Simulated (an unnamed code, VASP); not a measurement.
# Cross-check of Sn8HO16 between VASP and the unnamed code, part 3 of 3

Aim: how closely do two programs agree when they are given the same cell, functional and k mesh? The structure shown is the start of the unnamed-code relaxation below; VASP solves that cell, so the two are compared at the walk's first step.

VASP 6.6.1 and the unnamed code.

So far. Step 3 (VASP: single point, PBE, start cell, pair 1): The run ends at a pressure of 6.07 GPa, with forces up to 5.0 eV/Å.

## (6) VASP: single point, PBE, start cell, pair 2

Level of this step: PBE; plane waves and PAW (Sn_d, O, H) (VASP).

The same cell, functional, mesh and smearing now go to VASP, with its own data sets.

INCAR reads:

```
SYSTEM = Sn8HO16
PREC = Accurate
ENCUT = 520
EDIFF = 1E-06
NELM = 120
ISMEAR = -1
SIGMA = 0.02
LREAL = .FALSE.
ALGO = Normal
GGA = PE
NELECT = 208
NBANDS = 124
LORBIT = 11
LWAVE = .FALSE.
LCHARG = .FALSE.
ISIF = 2
LASPH = .TRUE.
GGA_COMPAT = .FALSE.
EFERMI = MIDGAP
KPAR = 4
```

POSCAR reads:

```
Sn8HO16
1.0
    0.0000000000      0.0000000000     -6.3730000000
    4.7380000000      4.7380000000     -3.1865000000
    4.7380000000     -4.7380000000     -3.1865000000
Sn O H
8 16 1
Direct
    0.0000000000      0.5000000000      0.0000000000
    0.5000000000      0.5000000000      0.0000000000
    0.0000000000      0.0000000000      0.5000000000
    0.5000000000      0.0000000000      0.5000000000
    0.5000000000      0.0000000000      0.0000000000
    0.0000000000      0.0000000000      0.0000000000
    0.5000000000      0.5000000000      0.5000000000
    0.0000000000      0.5000000000      0.5000000000
    0.8464499789      0.5000000000      0.3071000422
    0.3464499789      0.5000000000      0.3071000422
    0.8464499789      0.0000000000      0.8071000422
    0.3464499789      0.0000000000      0.8071000422
    0.1535500211      0.6928999578      0.0000000000
    0.6535500211      0.6928999578      0.0000000000
    0.1535500211      0.1928999578      0.5000000000
    0.6535500211      0.1928999578      0.5000000000
    0.1535500211      0.5000000000      0.6928999578
    0.6535500211      0.5000000000      0.6928999578
    0.1535500211      0.0000000000      0.1928999578
    0.6535500211      0.0000000000      0.1928999578
    0.3464499789      0.3071000422      0.0000000000
    0.8464499789      0.3071000422      0.0000000000
    0.3464499789      0.8071000422      0.5000000000
    0.8464499789      0.8071000422      0.5000000000
    0.7587100100      0.5105500211      0.4563400169
```

KPOINTS reads:

```
Automatic mesh
0
Gamma
2 2 2
0 0 0
```

PAW data sets: Sn_d, O and H (PBE family, release 64).

Command:

```sh
mpirun -np 4 vasp_std
```

Numbers of over 12 decimals in the logs are rounded to 6 here.

What it wrote:

```text
[banner, memory and clock lines left out]
running    4 mpi-ranks, on    1 nodes
[...]
[... a notice as in an earlier step ...]

 LDA part: xc-table for (Slater+PW92), standard interpolation
 POSCAR, INCAR and KPOINTS ok, starting setup
[...]
entering main loop
       N       E                     dE             d eps       ncg     rms          rms(c)
DAV:   1     0.392206676326E+04    0.39221E+04   -0.87572E+04  2236   0.268E+03
DAV:   2     0.852548769775E+03   -0.30695E+04   -0.29053E+04  1984   0.862E+02
DAV:   3    -0.722330712850E+02   -0.92478E+03   -0.88214E+03  2188   0.327E+02
DAV:   4    -0.174452883175E+03   -0.10222E+03   -0.10005E+03  2320   0.121E+02
DAV:   5    -0.178810575205E+03   -0.43577E+01   -0.43063E+01  2296   0.249E+01BRMIX: very serious problems
 the old and the new charge density differ
 old charge density:   209.00000 new  208.00000
BRMIX: very serious problems
 the old and the new charge density differ
 old charge density:   209.00000 new  208.00000
BRMIX: very serious problems
 the old and the new charge density differ
 old charge density:   209.00000 new  208.00000
BRMIX: very serious problems
 the old and the new charge density differ
 old charge density:   209.00000 new  208.00000
    0.314E+01
DAV:   6    -0.154443127906E+03    0.24367E+02   -0.84256E+01  3064   0.699E+01    0.116E+01
DAV:   7    -0.155086781735E+03   -0.64365E+00   -0.10930E+01  2304   0.101E+01    0.687E+00
DAV:   8    -0.155039961865E+03    0.46820E-01   -0.16240E+00  2744   0.732E+00    0.186E+00
DAV:   9    -0.154950728255E+03    0.89234E-01   -0.47254E-01  2848   0.505E+00    0.332E-01
[...]
DAV:  14    -0.154958066119E+03   -0.30699E-05   -0.33124E-05  2424   0.229E-02    0.791E-03
DAV:  15    -0.154958067234E+03   -0.11149E-05   -0.31517E-06  1832   0.135E-02    0.302E-03
DAV:  16    -0.154958067118E+03    0.11635E-06   -0.24075E-06  1688   0.658E-03
   1 F= -.15495807E+03 E0= -.15495807E+03  d E =-.436746E-11
```

Hardware: 4 MPI ranks of Intel Xeon 6975P-C (Granite Rapids), shared host.

OUTCAR, selected parts (step 6):

```text
  Total        7.3543498      7.5404021     33.4383821     -4.0048518     -0.5181586      0.3526300
  in kB       41.1804262     42.2222199    187.2370594    -22.4250288     -2.9014109      1.9745396
  external PRESSURE =      90.2132352 kB  Pullay stress =       0.0000000 kB

 POSITION                                       TOTAL-FORCE (eV/Angst)
 -----------------------------------------------------------------------------------
      2.36900      2.36900     -1.59325        -1.910171      1.967069      0.020428
      2.36900      2.36900     -4.77975         0.668245     -0.634435     -0.000233
      2.36900     -2.36900     -1.59325        -0.101879     -0.178198      0.003717
      2.36900     -2.36900     -4.77975         0.254616      0.165648     -0.002662
      0.00000      0.00000     -3.18650        -0.038666      0.021204      0.003090
      0.00000      0.00000      0.00000        -0.032851      0.026225     -0.001837
      4.73800      0.00000     -6.37300         1.427206     -1.946765      9.297527
      4.73800      0.00000     -3.18650         1.191367     -1.573631     -7.498076
      3.82404      0.91396     -7.96625        -0.544293      0.384571     -0.172495
      3.82404      0.91396     -4.77975        -0.159328      0.162943     -0.019785
      3.82404     -3.82404     -7.96625        -0.240404      0.303810     -0.000038
      3.82404     -3.82404     -4.77975        -0.303084      0.236943      0.000545
      3.28296      3.28296     -3.18650         0.000421     -0.222147      0.163686
      3.28296      3.28296     -6.37300        -0.001968     -0.211566     -0.153830
[...]
-----------------------------------------------------------------------------------
    total drift:                               -0.000046      0.000152     -0.000013

  FREE ENERGIE OF THE ION-ELECTRON SYSTEM (eV)
  ---------------------------------------------------
  free  energy   TOTEN  =      -154.9580671179 eV

  energy  without entropy=     -154.9580671179  energy(sigma->0) =     -154.95806712

[... 2 parts as in an earlier step ...]

[... 1 further part left out ...]
[key lines of the parts left out:]
E-fermi :   6.7739
```

The run ends at a pressure of 9.02 GPa, with forces up to 9.6 eV/Å.

## (7) Differences

Forces on 8 of the 25 atoms, those with the largest forces and the largest differences (eV/Å; atoms numbered as in POSCAR):

```csv
atom,"unnamed code x, y, z","VASP x, y, z"
Sn1,"-1.893, 1.951, 0.020","-1.910, 1.967, 0.020"
Sn7,"1.418, -1.936, 9.262","1.427, -1.947, 9.298"
Sn8,"1.177, -1.557, -7.434","1.191, -1.574, -7.498"
O9,"-0.374, 0.231, -0.168","-0.544, 0.385, -0.172"
O18,"-0.949, 0.999, -0.010","-0.957, 1.008, -0.010"
O23,"-0.694, -0.541, -0.345","-0.706, -0.547, -0.364"
O24,"-0.672, -0.526, 0.338","-0.685, -0.533, 0.356"
H25,"-0.195, 1.060, -1.644","-0.035, 0.920, -1.613"
```

The forces differ by 40 meV/Å r.m.s., which is 2.6 % of the r.m.s. force of 1.511 eV/Å (both taken over all components). The cell carries a charge of +1 e against a uniform background, so its pressure also hangs on how the neutralising background is counted, and in a defect's cell a gap may be the spacing between its levels.

## (8) the unnamed code: relaxation, PBE

The two programs are compared at the cell with which this relaxation starts, whose forces are those of its first step.

The structure compared here is the start of the unnamed-code relaxation; VASP solves that cell, so the two are compared at the walk's first step.

input.yaml reads:

```yaml
crystal:
  lattice:
    - [0.0, 0.0, -6.373]
    - [4.738, 4.738, -3.1865]
    - [4.738, -4.738, -3.1865]
  atoms:
    - { symbol: Sn, position: [0.015708739, 0.4740494161, -0.0060947692] }
    - { symbol: Sn, position: [0.5009694205, 0.4888824059, 0.008552632] }
    - { symbol: Sn, position: [-0.0012793761, -0.0062014958, 0.5081331269] }
    - { symbol: Sn, position: [0.4877093676, 0.0092031471, 0.5147485443] }
    - { symbol: Sn, position: [0.5038257248, -0.0165854748, 0.0087928882] }
    - { symbol: Sn, position: [0.003339514, -0.0165849601, 0.0087941189] }
    - { symbol: Sn, position: [0.4910574726, 0.4993065685, 0.5118767554] }
    - { symbol: Sn, position: [-0.0028675166, 0.4993068687, 0.5118745002] }
    - { symbol: O, position: [0.8217058948, 0.5535178179, 0.3024402851] }
    - { symbol: O, position: [0.3329872564, 0.5183442136, 0.3150553061] }
    - { symbol: O, position: [0.8351481137, 0.0125519214, 0.8165259301] }
    - { symbol: O, position: [0.3322103647, 0.0180900685, 0.816862012] }
    - { symbol: O, position: [0.1668811549, 0.6771852395, -0.0182815574] }
    - { symbol: O, position: [0.6735885478, 0.6771860254, -0.0182820006] }
    - { symbol: O, position: [0.157937427, 0.1949569297, 0.4784349145] }
    - { symbol: O, position: [0.668042978, 0.1949564741, 0.4784354336] }
    - { symbol: O, position: [0.170535695, 0.4606990406, 0.6976011676] }
    - { symbol: O, position: [0.665533527, 0.471539342, 0.6967678403] }
    - { symbol: O, position: [0.1668058176, -0.0363057426, 0.202067911] }
    - { symbol: O, position: [0.6737851498, -0.0584975064, 0.21030044] }
    - { symbol: O, position: [0.3378920069, 0.2908772854, 0.0370955459] }
    - { symbol: O, position: [0.8335078068, 0.2908769058, 0.0370973266] }
    - { symbol: O, position: [0.3352949052, 0.8039443346, 0.5312352575] }
    - { symbol: O, position: [0.8288961987, 0.8039457517, 0.5312358553] }
    - { symbol: H, position: [0.75949381, 0.7053054232, 0.2750705355], spin: 0.8 }
magnetization:
  spin_polarized: true
kpoints:
  mp_grid: { grid: [2, 2, 2] }
scf:
  lower_state_search: "off"
  occupations: { method: fermi_dirac, width: 0.02 }
hamiltonian:
  xc: pbe
output:
  efg: { contact_densities: true, quadrupole_moments_barn: { O: -0.02558 } }
  forces: true
  write_density: true
  write_potential: true
  elf: true
  volumetric_format: npy
relax:
  f_tol: 0.03
  max_steps: 35
```

Command:

```sh
dft run input.yaml --threads 2 --pin off --max-ram 5120MiB --backend cpu --events-out ev --progress --plain --runs-dir out
```

What it wrote:

```text
Warning: the atoms were moved onto the symmetric positions of the space group found under crystal.symmetry.tolerance 1.0e-5 (fractional; no operation is sought that the atoms, as they stand in a round, miss by more than twice it, and no atom is moved by as much as it), and the run uses the moved positions. Before a round's move an operation carried an atom to 5.62e-5 Å from where it should land, the largest such dist [...]
[...]
Crystal: 25 atoms, lattice volume = 286.130 Å³
[...]
- { symbol: O, position: [0.833811, 0.015211, 0.816539] }
    - { symbol: O, position: [0.330156, 0.021256, 0.817803] }
    - { symbol: O, position: [0.168473, 0.676365, -0.021411] }
    - { symbol: O, position: [0.675945, 0.676365, -0.021411] }
    - { symbol: O, position: [0.158663, 0.195983, 0.474701] }
    - { symbol: O, position: [0.670025, 0.195983, 0.474701] }
[...]
- { symbol: O, position: [0.337317, 0.288916, 0.041240] }
    - { symbol: O, position: [0.831900, 0.288916, 0.041240] }
    - { symbol: O, position: [0.333075, 0.805335, 0.534739] }
    - { symbol: O, position: [0.826223, 0.805335, 0.534739] }
    - { symbol: H, position: [0.758828, 0.709885, 0.271832] }
```

Wall time 1.7 min (2 threads of Arm Neoverse V2, shared host); peak memory 0.94 GiB.

## (9) VASP: single point, PBE, start cell, pair 3

The same cell, functional, mesh and smearing now go to VASP, with its own data sets.

INCAR reads:

```
SYSTEM = Sn8HO16
PREC = Accurate
ENCUT = 520
EDIFF = 1E-06
NELM = 200
ISMEAR = -1
SIGMA = 0.02
LREAL = .FALSE.
ALGO = Normal
GGA = PE
NBANDS = 124
ISPIN = 2
MAGMOM = 0 0 0 0 0 0 0 0 0 0 -0 0 0 0 -0 -0 0 0 -0 0 -0 -0 0 0 0
LORBIT = 11
LWAVE = .FALSE.
LCHARG = .FALSE.
ISIF = 2
LASPH = .TRUE.
GGA_COMPAT = .FALSE.
KPAR = 4
```

POSCAR reads:

```
Sn8HO16
1.0
    0.0000000000      0.0000000000     -6.3730000000
    4.7380000000      4.7380000000     -3.1865000000
    4.7380000000     -4.7380000000     -3.1865000000
Sn O H
8 16 1
Direct
    0.0157088650      0.4740493879      0.9939052343
    0.5009686793      0.4888823343      0.0085526593
    0.9987203678      0.9937985437      0.5081330730
    0.4877103424      0.0092031448      0.5147485226
    0.5038246825      0.9834148375      0.0087934783
    0.0033393538      0.9834148375      0.0087934783
    0.4910579672      0.4993067750      0.5118755804
    0.9971320296      0.4993067750      0.5118755804
    0.8217071765      0.5535177290      0.3024402702
    0.3329864082      0.5183442381      0.3150552976
    0.8351472356      0.0125519206      0.8165259603
    0.3322101313      0.0180901224      0.8168619671
    0.1668804612      0.6771856268      0.9817181300
    0.6735881342      0.6771856268      0.9817181300
    0.1579374065      0.1949567328      0.4784352047
    0.6680430082      0.1949567328      0.4784352047
    0.1705361128      0.4606990291      0.6976010975
    0.6655326303      0.4715392571      0.6967678345
    0.1668051081      0.9636942803      0.2020678556
    0.6737847409      0.9415024272      0.2103004432
    0.3378911137      0.2908771634      0.0370964542
    0.8335076208      0.2908771634      0.0370964542
    0.3352946501      0.8039451245      0.5312355424
    0.8288970351      0.8039451245      0.5312355424
    0.7594982276      0.7053054031      0.2750704939
```

KPOINTS is that of step 6.

Command:

```sh
mpirun -np 4 vasp_std
```

What it wrote:

```text
[... set-up lines as in an earlier step ...]
 entering main loop
       N       E                     dE             d eps       ncg     rms          rms(c)
DAV:   1     0.397994572206E+04    0.39799E+04   -0.87889E+04  3332   0.269E+03
DAV:   2     0.859475734537E+03   -0.31205E+04   -0.29683E+04  3000   0.862E+02
DAV:   3    -0.682786185271E+02   -0.92775E+03   -0.88675E+03  3248   0.328E+02
DAV:   4    -0.170875512220E+03   -0.10260E+03   -0.10006E+03  3472   0.121E+02
[...]
DAV:  14    -0.150926357977E+03   -0.93775E-05   -0.65373E-05  3640   0.351E-02    0.807E-03
DAV:  15    -0.150926360939E+03   -0.29623E-05   -0.99035E-06  3360   0.143E-02    0.617E-03
DAV:  16    -0.150926360903E+03    0.36216E-07   -0.21046E-06  2560   0.741E-03
   1 F= -.15092636E+03 E0= -.15092294E+03  d E =-.685169E-02  mag=    -0.0000
```

From OUTCAR (step 9):

```text
  Total       29.4532719     23.1781783     33.2241570     -3.7591237      0.0000000      0.0000000
  in kB      164.9225731    129.7854045    186.0375136    -21.0490827      0.0000000      0.0000000
  external PRESSURE =     160.2484970 kB  Pullay stress =       0.0000000 kB

 POSITION                                       TOTAL-FORCE (eV/Angst)
 -----------------------------------------------------------------------------------
      6.95517     -2.46308     -4.77775        -0.058491     -0.029062      0.000000
      2.35685      2.27580     -4.77775        -0.048794     -0.009001      0.000000
      7.11615      2.30108    -11.15075         0.036032      0.019778      0.000000
      2.48248     -2.39527     -4.77775         0.042433      0.032266      0.000000
      4.70108      4.61776     -6.37255         0.023863      0.013099     -0.007787
      4.70108      4.61776     -3.18295         0.023863      0.013099      0.007787
      4.79098     -0.05955     -6.35165        -0.039080     -0.019103     -0.012570
      4.79098     -0.05955     -9.57686        -0.039080     -0.019103      0.012570
      4.05553      1.18960     -7.96425         0.038990      0.139872      0.000000
      3.94865      0.96318     -4.77775        -0.052148      0.114324      0.000000
      3.92817     -3.80923     -7.96425        -0.061267      0.094231     -0.000000
      3.95600     -3.78458     -4.77775         0.008997      0.018110      0.000000
      7.85989     -1.44288     -6.34963         0.067499      0.083007      0.018221
      7.85989     -1.44288     -9.57887         0.067499      0.083007     -0.018221
[...]
-----------------------------------------------------------------------------------
    total drift:                               -0.000059     -0.000157      0.000001

  FREE ENERGIE OF THE ION-ELECTRON SYSTEM (eV)
  ---------------------------------------------------
  free  energy   TOTEN  =      -150.9263609032 eV

  energy  without entropy=     -150.9195092133  energy(sigma->0) =     -150.92293506

 magnetization (x)
# of ion       s       p       d       tot
------------------------------------------
    1       -0.000   0.000  -0.000   0.000
    2       -0.000  -0.000   0.000  -0.000
    3       -0.000  -0.000  -0.000  -0.000
    4       -0.000  -0.000  -0.000  -0.000
    5       -0.000  -0.000  -0.000  -0.000
    6       -0.000  -0.000  -0.000  -0.000
    7        0.000  -0.000   0.000  -0.000
    8        0.000  -0.000   0.000  -0.000
    9       -0.000  -0.000   0.000  -0.000
   10        0.000   0.000   0.000   0.000
   11        0.000   0.000   0.000   0.000
   12       -0.000  -0.000   0.000  -0.000
   13        0.000  -0.000   0.000  -0.000
[...]
--------------------------------------------------
tot         -0.000  -0.000  -0.000  -0.000

[... 1 part as in an earlier step ...]

[... 2 further parts left out ...]
[key lines of the parts left out:]
E-fermi :   9.5168
```

This run allows spin, but its moments start at zero, where symmetry between the spins tends to hold them. Its electron count is odd, so without a moment it is a metal by construction.

## (10) Comparison

Forces on 8 of the 25 atoms, those with the largest forces and the largest differences (eV/Å; atoms numbered as in POSCAR):

```csv
atom,"unnamed code x, y, z","VASP x, y, z"
O9,"0.063, 0.181, 0.000","0.039, 0.140, 0.000"
O10,"-0.038, 0.089, 0.000","-0.052, 0.114, 0.000"
O11,"-0.056, 0.074, 0.000","-0.061, 0.094, 0.000"
O18,"0.092, -0.118, 0.000","0.101, -0.140, 0.000"
O20,"-0.045, -0.087, 0.000","-0.055, -0.118, 0.000"
O21,"-0.051, -0.106, -0.023","-0.055, -0.130, -0.032"
O22,"-0.051, -0.106, 0.023","-0.055, -0.130, 0.032"
H25,"-0.023, -0.016, 0.000","0.029, 0.060, 0.000"
```

The forces differ by 16 meV/Å r.m.s., which is 29.2 % of the r.m.s. force of 0.053 eV/Å (both taken over all components). Moments aren't recorded for both runs of this pair, so they may hold unlike magnetic states.

## (11) Summary of results

| Item | Value |
| --- | --- |
| r.m.s. force difference (single point, PBE, start cell, pair 1) | 1.2 % of the r.m.s. force |
| r.m.s. force difference (single point, PBE, start cell, pair 2) | 2.6 % of the r.m.s. force |
| r.m.s. force difference (single point, PBE, start cell, pair 3) | 16 meV/Å |

**Reading.** The r.m.s. force difference is 16 meV/Å (single point, PBE, start cell, pair 3), beyond the 12 meV/Å picked in this series as the mark of a large difference. What causes the difference of the single point, PBE, start cell, pair 3 pair stays open here. 3 further pairs of this series are not shown here. Such differences can come from data sets, numerical settings and the points named under the comparisons, not from the functional's error against experiment.

[Lines on the potential files, build, host, timing and source positions are cut from VASP's logs without a mark.]

[Logs are printed without paths, hosts, clocks, repeated set-up lines and the standing remarks that a program may print on its own settings, such as how far it seeks lower states.]

[Hosts, paths, dates, database ids (printed as entryN), source tags and the programs' standing remarks are cut or masked in the printed files.]

[VASP runs that did not converge can be left out without a line of their own.]
